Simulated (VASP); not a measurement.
# AlN (Imm2) in VASP: further runs

The runs below take AlN through single point, with LDA.

All numbers are computed with VASP 6.6.1; they aren't measurements. Logs are shortened: lines on timing, memory, paths and dates and some standing lists are left out, and cuts for length are marked.

### 1 The cell of the first run

It takes space group Imm2 (No. 44, orthorhombic). The conventional cell has a = 2.877 Å, b = 4.069 Å, c = 2.877 Å, α = 90.00°, β = 90.00°, γ = 90.00°. Al (site symmetry mm2) has 2 N at 1.55 Å as nearest neighbours. Around N (site symmetry mm2) lie 2 Al at 1.55 Å.

Measurements of this composition are mostly on another form, of space group No. 186.

### 2 Single point, LDA (atom 2 (N) moved by (-0.600, -0.600) A along x and y)

INCAR reads:

```
ALGO = Fast
EDIFF = 1E-6
ENCUT = 520
ISIF = 2
ISMEAR = 0
LASPH = T
LCHARG = F
LREAL = F
LWAVE = F
NBANDS = 11
NELM = 60
PREC = Accurate
SIGMA = 0.05
```

KPOINTS reads:

```
k-points
0
Gamma
  10 10 10
```

POSCAR reads:

```
AlN
1.0
    0.0000000000      2.0345180000      2.0345180000
    2.0345180000      0.0000000000      2.0345180000
    2.0345180000      2.0345180000      0.0000000000
Al N
1 1
Direct
    0.5000000000      0.5000000000      0.5000000000
    0.0000000000      0.0000000000     -0.2949101458
```

Potentials or basis: VASP PAW LDA potentials, release 64 (Al, N).

Run with:

```bash
$ cat potpaw_LDA.64/Al/POTCAR potpaw_LDA.64/N/POTCAR > POTCAR
$ mpirun -np 1 vasp_std > vasp.out
```

OUTCAR:

```text
EDIFF = 1E-6
   ENCUT = 520
   ISIF = 2
   ISMEAR = 0
   LASPH = T
   LREAL = F
   NELM = 60
   PREC = Accurate

 ion  position               nearest neighbor table
   1  0.500  0.500  0.500-   2 1.55   2 1.55   2 2.20   2 2.20
   2  0.000  0.000  0.705-   1 1.55   1 1.55   1 2.20   1 2.20

  LATTYP: Found a face centered cubic cell.
 ALAT       =     4.0690360000

  Lattice vectors:

 A1 = (   0.0000000000,   2.0345180000,   2.0345180000)
 A2 = (   2.0345180000,   0.0000000000,   2.0345180000)
 A3 = (   2.0345180000,   2.0345180000,   0.0000000000)

Analysis of symmetry for initial positions (statically):
=====================================================================
 Subroutine PRICEL returns:
 Original cell was already a primitive cell.

 Routine SETGRP: Setting up the symmetry group for a
 face centered cubic supercell.

 Subroutine GETGRP returns: Found  4 space group operations
 (whereof  4 operations were pure point group operations)
 out of a pool of 48 trial point group operations.

The static configuration has the point symmetry C_2v.

Analysis of symmetry for dynamics (positions and initial velocities):
=====================================================================
 Subroutine PRICEL returns:
 Original cell was already a primitive cell.

 Routine SETGRP: Setting up the symmetry group for a
 face centered cubic supercell.

 Subroutine GETGRP returns: Found  4 space group operations
 (whereof  4 operations were pure point group operations)
 out of a pool of 48 trial point group operations.

The dynamic configuration has the point symmetry C_2v.

 Subroutine INISYM returns: Found  4 space group operations
 (whereof  4 operations are pure point group operations),
 and found     1 'primitive' translations

----------------------------------------------------------------------------------------

                                     Primitive cell

  volume of cell :      16.8428

  direct lattice vectors                    reciprocal lattice vectors
     0.000000000  2.034518000  2.034518000    -0.245758455  0.245758455  0.245758455
     2.034518000  0.000000000  2.034518000     0.245758455 -0.245758455  0.245758455
     2.034518000  2.034518000  0.000000000     0.245758455  0.245758455 -0.245758455

  length of vectors
     2.877242948  2.877242948  2.877242948     0.425666130  0.425666130  0.425666130

  position of ions in fractional coordinates (direct lattice)
     0.500000000  0.500000000  0.500000000
     0.000000000  0.000000000  0.705089854

  ion indices of the primitive-cell ions
   primitive index   ion index
                 1           1
                 2           2

----------------------------------------------------------------------------------------

 KPOINTS: k-points

Automatic generation of k-mesh.
 Grid dimensions read from file:
 generate k-points for:   10   10   10

 Generating k-lattice:

  Cartesian coordinates                     Fractional coordinates (reciprocal lattice)
    -0.024575845  0.024575845  0.024575845     0.100000000  0.000000000  0.000000000
     0.024575845 -0.024575845  0.024575845     0.000000000  0.100000000  0.000000000
     0.024575845  0.024575845 -0.024575845     0.000000000  0.000000000  0.100000000

  Length of vectors
     0.042566613  0.042566613  0.042566613

  Shift w.r.t. Gamma in fractional coordinates (k-lattice)
     0.000000000  0.000000000  0.000000000

 Subroutine IBZKPT returns following result:
 ===========================================

 Found    171 irreducible k-points:

 Following reciprocal coordinates:
            Coordinates               Weight
  0.000000  0.000000  0.000000      1.000000
  0.100000  0.000000  0.000000      4.000000
  0.000000  0.000000  0.100000      4.000000
  0.200000  0.000000  0.000000      4.000000
  0.000000  0.000000  0.200000      4.000000
  0.300000  0.000000  0.000000      4.000000
[... 16 lines left out ...]
  0.000000  0.400000  0.100000      8.000000
  0.100000  0.000000  0.400000      8.000000
 [... further k-points ...]
   k-points           NKPTS =    171   k-points in BZ     NKDIM =    171   number of bands    NBANDS=     11
   number of dos      NEDOS =    301   number of ions     NIONS =      2
   total plane-waves  NPLWV =  13824
   dimension x,y,z NGX =    24 NGY =   24 NGZ =   24
   dimension x,y,z NGXF=    48 NGYF=   48 NGZF=   48
   ions per type =               1   1
   NGX,Y,Z   is equivalent  to a cutoff of  13.87, 13.87, 13.87 a.u.
   NGXF,Y,Z  is equivalent  to a cutoff of  27.73, 27.73, 27.73 a.u.
 SYSTEM =  unknown system
   PREC   = accura    normal or accurate (medium, high low for compatibility)
   ISTART =      0    job   : 0-new  1-cont  2-samecut
   ICHARG =      2    charge: 1-file 2-atom 10-const
   ISPIN  =      1    spin polarized calculation?
   LNONCOLLINEAR =      F non collinear calculations
   LSORBIT =      F    spin-orbit coupling
   LASPH  =      T    aspherical Exc in radial PAW
   ENCUT  =  520.0 eV  38.22 Ry    6.18 a.u.   5.35  5.35  5.35*2*pi/ulx,y,z
   NELM   =     60;   NELMIN=  2; NELMDL= -5     # of ELM steps
   EDIFF  = 0.1E-05   stopping-criterion for ELM
   LREAL  =      F    real-space projection
   EDIFFG = 0.1E-04   stopping-criterion for IOM
   NSW    =      0    number of steps for IOM
   IBRION =     -1    ionic relax: 0-MD 1-quasi-New 2-CG
   NFREE  =      0    steps in history (QN), initial steepest desc. (CG)
   ISIF   =      2    stress and relaxation
   ISYM   =      2    0-nonsym 1-usesym 2-fastsym
   POTIM  = 0.5000    time-step for ionic-motion
   TEBEG  =    0.0;   TEEND  =   0.0 temperature during run
   PSTRESS=    0.0 pullay stress
   NELECT =       8.0000    total number of electrons
   NUPDOWN=      -1.0000    fix difference up-down
   EMIN   =  10.00;   EMAX   =-10.00  energy-range for DOS
   EFERMI =   0.00;   METHOD = LEGACY
   ISMEAR =     0;   SIGMA  =   0.05  broadening in eV -4-tet -1-fermi 0-gaus
   EFERMI_NEDOS =   21; number of points for ismear=-14 and -15
   IALGO  =     68    algorithm
   IMIX   =      4    mixing-type and parameters
     AMIX     =   0.40;   BMIX     =  1.00
     AMIX_MAG =   1.60;   BMIX_MAG =  1.00
  volume/ion in A,a.u.               =       8.42        56.83
  Fermi-wavevector in a.u.,A,eV,Ry     =   1.277321  2.413786 22.198561  1.631548
  Thomas-Fermi vector in A             =   2.409927
   LORBIT       =      0    0 simple, 1 ext, 2 COOP (PROOUT), +10 PAW based schemes
   GGA     = CA    functional components
   LHFCALC =     F    Hartree Fock is set to
   AEXX    =    0.0000 exact exchange contribution
   IVDW    =     0    specifies the selected vdW correction
   LEPSILON=     F    determine dielectric tensor
   LRPA    =     F    only Hartree local field effects (RPA)
 non-spin polarized calculation
 RMM-DIIS sequential band-by-band and
 Gauss-broadening in eV      SIGMA  =   0.05
  energy-cutoff  :      520.00
  volume of cell :       16.84
 maximum number of plane-waves:       469
 NGX is ok and might be reduce to    24
   NGX = 11   NGY = 11   NGZ = 11

 number of electron       8.0000000 magnetization

 Free energy of the ion-electron system (eV)
  ---------------------------------------------------
  ext. energy  EPLUGINS =         0.00000000
  ---------------------------------------------------
  free energy    TOTEN  =       -13.09461648 eV

  energy without entropy =      -13.09461648  energy(sigma->0) =      -13.09461648

 E-fermi :   9.4010     XC(G=0): -12.2653

 val. band max:        9.1355046512   @ k =   0.0000   0.0000   0.0000
 cond. band min:      12.1457624435   @ k =   0.0000   0.5000   0.5000
 fundamental gap:      3.0102577923
 Fermi energy:         9.4010109257

 k-point     1 :       0.0000    0.0000    0.0000
  band No.  band energies     occupation
      1      -8.0606      2.00000
      2       7.3056      2.00000
      3       8.8532      2.00000
      4       9.1355      2.00000
      5      13.2020      0.00000
      6      21.0060      0.00000
      7      22.9574      0.00000
      8      23.8128      0.00000
      9      24.1079      0.00000
     10      26.7986      0.00000
     11      27.5092      0.00000

 k-point     2 :       0.1000    0.0000    0.0000
  band No.  band energies     occupation
      1      -7.8651      2.00000
      2       6.7560      2.00000
      3       8.5844      2.00000
      4       9.0751      2.00000
      5      13.7084      0.00000
      6      19.9080      0.00000
      7      23.1023      0.00000
      8      23.6302      0.00000
      9      25.1310      0.00000
     10      25.7904      0.00000
     11      26.8864      0.00000

 k-point     3 :       0.0000    0.0000    0.1000
  band No.  band energies     occupation
      1      -7.8709      2.00000
      2       7.2308      2.00000
      3       7.8501      2.00000
      4       9.0608      2.00000
      5      13.9644      0.00000
      6      21.2083      0.00000
      7      21.2186      0.00000
      8      23.6018      0.00000
      9      25.9624      0.00000
     10      26.0610      0.00000
     11      26.4925      0.00000
[... 267 lines left out ...]
 k-point    23 :       0.0000    0.4000    0.1000
  band No.  band energies     occupation
      1      -5.6852      2.00000
      2       2.3650      2.00000
      3       7.5452      2.00000
      4       8.3306      2.00000
      5      15.0742      0.00000
      6      17.5637      0.00000
      7      20.7199      0.00000
      8      22.4215      0.00000
      9      25.0730      0.00000
     10      28.1084      0.00000
     11      32.5595      0.00000

 k-point    24 :       0.1000    0.0000    0.4000
  band No.  band energies     occupation
      1      -5.7619      2.00000
      2       2.7078      2.00000
      3       6.4753      2.00000
      4       8.1442      2.00000
      5      15.7166      0.00000
      6      18.4215      0.00000
      7      20.2689      0.00000
      8      22.9779      0.00000
      9      25.5612      0.00000
     10      27.9191      0.00000
     11      31.9444      0.00000

 [... further k-points ...]

------------------------ aborting loop because EDIFF is reached ----------------------------------------

  FORCE on cell =-STRESS in cart. coord.  units (eV):
  Direction    XX          YY          ZZ          XY          YZ          ZX
  --------------------------------------------------------------------------------------
  -------------------------------------------------------------------------------------
  Total       15.4365414     15.4365414     -1.8825372     -8.8021160      0.0000000      0.0000000
  in kB     1468.4054247   1468.4054247   -179.0768930   -837.3038067      0.0000000      0.0000000
  external PRESSURE =     919.2446521 kB  Pullay stress =       0.0000000 kB

 VOLUME and BASIS-vectors are now :
 -----------------------------------------------------------------------------
  energy-cutoff  :      520.00
  volume of cell :       16.84
      direct lattice vectors                 reciprocal lattice vectors
     0.000000000  2.034518000  2.034518000    -0.245758455  0.245758455  0.245758455
     2.034518000  0.000000000  2.034518000     0.245758455 -0.245758455  0.245758455
     2.034518000  2.034518000  0.000000000     0.245758455  0.245758455 -0.245758455

 POSITION                                       TOTAL-FORCE (eV/Angst)
 -----------------------------------------------------------------------------------
      2.03452      2.03452      2.03452        -5.568201     -5.568201      0.000000
      1.43452      1.43452      0.00000         5.568201      5.568201     -0.000000
 -----------------------------------------------------------------------------------
    total drift:                                0.000458      0.000458      0.000000

  FREE ENERGIE OF THE ION-ELECTRON SYSTEM (eV)
  ---------------------------------------------------
  free  energy   TOTEN  =       -13.0946164779 eV

  energy  without entropy=      -13.0946164779  energy(sigma->0) =      -13.09461648
```

Wall time 20 s (1 thread of AMD EPYC 9R45 (Zen 5), shared host); peak memory 0.11 GiB.

Results:

```
Free energy            : -13.0946 eV
Pressure               : 91.9 GPa
Largest force          : 7.875 eV/Å
Band gap on the k mesh : 3.01 eV, indirect (least direct gap 4.07 eV)
```

Forces in eV/Å, atoms in the order of the input:
```
Al  -5.568 -5.568  0.000
N    5.568  5.568  0.000
```

Stress tensor (GPa, compression positive):
```
146.84 -83.73   0.00
-83.73 146.84   0.00
  0.00   0.00 -17.91
```

Levels at points of the mesh, in eV from the valence-band top:
```csv
k point,band 2,band 3,band 4,band 5,band 6,band 7
"(0.00, 0.00, 0.00)",-1.83,-0.28,0.00,4.07,11.87,13.82
"(0.50, 0.00, 0.00)",-8.10,-1.39,-0.38,5.37,8.78,12.21
"(0.00, 0.00, 0.50)",-7.80,-2.52,-0.65,6.32,9.61,11.09
"(0.50, 0.50, 0.00)",-7.03,-3.86,-2.39,3.02,7.32,13.76
"(0.00, 0.50, 0.50)",-6.83,-2.77,-2.68,3.01,5.62,12.94
```

Caveat: the pressure on the cell as given is tens of GPa; forces of over 1 eV/Å show positions far from the minimum, so gaps and moduli don't describe the material at rest.

### 3 Single point, LDA (atom 2 (N) moved by (-0.600, +0.000) A along x and y)

INCAR reads:

```
PREC     = Accurate       # precision mode
ENCUT    = 520            # plane-wave cutoff, eV
EDIFF    = 1E-7           # SCF threshold, eV
ISMEAR   = 0              # smearing method
SIGMA    = 0.05           # smearing width, eV
LREAL    = F              # projectors in reciprocal space
LASPH    = T              # aspherical terms in the spheres
NELM     = 80             # most SCF steps
ALGO     = Normal         # electronic algorithm
ISIF     = 2              # what is computed and relaxed
LWAVE    = F              # write WAVECAR
LCHARG   = T              # write CHGCAR
LELF     = T              # ELF
LVHAR    = T            
NBANDS   = 11             # bands
```

KPOINTS reads:

```
Automatic mesh
0
Gamma
  10 10 10
```

POSCAR: that of step 2 with these lines changed.

```diff
@@ -9,2 +9,2 @@
     0.5000000000      0.5000000000      0.5000000000
-    0.0000000000      0.0000000000     -0.2949101458
+    0.1474550729     -0.1474550729     -0.1474550729
```

Potentials or basis: VASP PAW LDA potentials, release 64 (Al, N).

Run with:

```bash
$ cat potpaw_LDA.64/Al/POTCAR potpaw_LDA.64/N/POTCAR > POTCAR
$ mpirun -np 1 vasp_std > vasp.out
```

Wall time 14 s (1 thread of AMD EPYC 9R45 (Zen 5), shared host); peak memory 0.1 GiB.

Results (log left out):

```
Free energy            : -12.8360 eV
Pressure               : 74.9 GPa
Largest force          : 20.121 eV/Å
Band gap on the k mesh : 3.90 eV, indirect (least direct gap 5.23 eV)
```

Forces in eV/Å, atoms in the order of the input:
```
Al  -20.121   0.000   0.000
N    20.121   0.000   0.000
```

Stress tensor (GPa, compression positive):
```
261.21   0.00   0.00
  0.00 -18.23   0.00
  0.00   0.00 -18.23
```

Levels at points of the mesh, in eV from the valence-band top:
| k point | band 2 | band 3 | band 4 | band 5 | band 6 | band 7 |
| --- | --- | --- | --- | --- | --- | --- |
| (0.00, 0.00, 0.00) | -0.64 | 0.00 | 0.00 | 5.23 | 13.14 | 13.22 |
| (0.50, 0.00, 0.00) | -7.64 | -0.87 | -0.71 | 6.12 | 10.49 | 11.26 |
| (0.50, 0.50, 0.00) | -6.78 | -2.57 | -2.18 | 3.90 | 5.87 | 13.97 |
| (0.00, 0.50, 0.50) | -6.19 | -2.38 | -2.38 | 4.15 | 5.77 | 12.55 |

Caveat: the pressure on the cell as given is tens of GPa; forces of over 1 eV/Å show positions far from the minimum, so gaps and moduli don't describe the material at rest. A k mesh can miss the band edges.

### 4 Single point, LDA (atom 2 (N) moved by (-0.600, -0.300) A along x and y)

INCAR reads:

```
PREC = Accurate
ENCUT = 520
EDIFF = 1E-6
ISMEAR = 0
SIGMA = 0.05
LREAL = F
LASPH = T
NELM = 80
ALGO = Fast
ISIF = 2
LWAVE = F
LCHARG = F
NBANDS = 11
```

KPOINTS reads:

```
regular mesh
0
Gamma
  10 10 10
```

POSCAR: that of step 3 with these lines changed.

```diff
@@ -9,2 +9,2 @@
     0.5000000000      0.5000000000      0.5000000000
-    0.1474550729     -0.1474550729     -0.1474550729
+    0.0737275364     -0.0737275364     -0.2211826093
```

Run with:

```bash
$ cat potpaw_LDA.64/Al/POTCAR potpaw_LDA.64/N/POTCAR > POTCAR
$ mpirun -np 1 vasp_std > vasp.out
```

Wall time 33 s (1 thread of AMD EPYC 9R45 (Zen 5), shared host); peak memory 0.13 GiB.

It converged, with:

* Free energy: -13.2632 eV
* Pressure: 74.0 GPa
* Largest force: 16.278 eV/Å
* Band gap on the k mesh: 3.39 eV, indirect (least direct gap 4.84 eV)

Forces on the atoms (eV/Å):
```
Al  -16.151   2.030   0.000
N    16.151  -2.030   0.000
```

Stress tensor (GPa, compression positive):
```
219.43 -41.86   0.00
-41.86  20.90   0.00
  0.00   0.00 -18.29
```

Levels at points of the mesh, in eV from the valence-band top:
```
           k point  band 2  band 3  band 4  band 5  band 6  band 7
(0.00, 0.00, 0.00)   -1.22   -0.23   -0.12    4.72   12.28   13.61
(0.50, 0.00, 0.00)   -7.98   -1.16   -0.49    5.45    9.58   11.48
(0.00, 0.00, 0.50)   -7.82   -1.86   -0.80    6.32    9.94   11.26
(0.50, 0.50, 0.00)   -7.01   -3.25   -2.34    3.39    6.27   13.77
(0.00, 0.50, 0.50)   -6.55   -2.64   -2.64    3.63    5.57   12.52
(0.50, 0.00, 0.50)   -6.98   -2.77   -2.49    3.45    5.63   13.71
```

Caveat: the pressure on the cell as given is tens of GPa; forces of over 1 eV/Å show positions far from the minimum, so gaps and moduli don't describe the material at rest. A k mesh can miss the band edges.

### 5 The runs side by side

```csv
cell,gap on the mesh (eV),pressure (GPa),largest force (eV/Å)
"atom 2 (N) moved by (-0.600, -0.600) A along x and y",3.01,91.9,7.87
"atom 2 (N) moved by (-0.600, +0.000) A along x and y",3.90,74.9,20.12
"atom 2 (N) moved by (-0.600, -0.300) A along x and y",3.39,74.0,16.28
```

Alike in all rows: task single point; level LDA; potentials or basis VASP PAW LDA potentials, release 64 (Al, N); no spin polarisation; k mesh 10 × 10 × 10; cutoff (eV) 520; smearing gaussian 0.05 eV.

Caveats: the pressure on the cell as given is tens of GPa; forces of over 1 eV/Å show positions far from the minimum, so gaps and moduli don't describe the material at rest.

Absolute energies hang on the potentials; compare differences alone.
